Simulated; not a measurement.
# Au: the effect of functional

Au:

```
Au
1.0
     0.00000    2.03500    2.03500
     2.03500    0.00000    2.03500
     2.03500    2.03500    0.00000
Au
1
Cartesian
  0.0000 0.0000 0.0000
```

Alike in all runs:

| Property | Result |
| --- | --- |
| Program | unnamed code |
| Task | band structure |
| Potentials or basis | all-electron LAPW, scalar-relativistic |
| Cutoff | 249 eV (chosen from the basis error) |
| Basis error allowed | 0.001 eV/atom |
| k mesh | 11 × 11 × 11 |
| Occupations | fermi-dirac, width 0.05 eV |
| Spin | no spin polarisation |

Q: One run gave: pressure 6.8 GPa. Which functional did it use?
A. r2SCAN
B. PBE
C. LDA
D. PBEsol

A: A.

```csv
functional,pressure (GPa)
PBEsol,1.7
LDA,-3.1
r2SCAN,6.8
PBE,10.8
```

Time and hardware: 4 timed runs behind this took 8 to 11 s of wall time each, on one thread of Arm Neoverse V2. The hosts were shared, and the program was a development build.
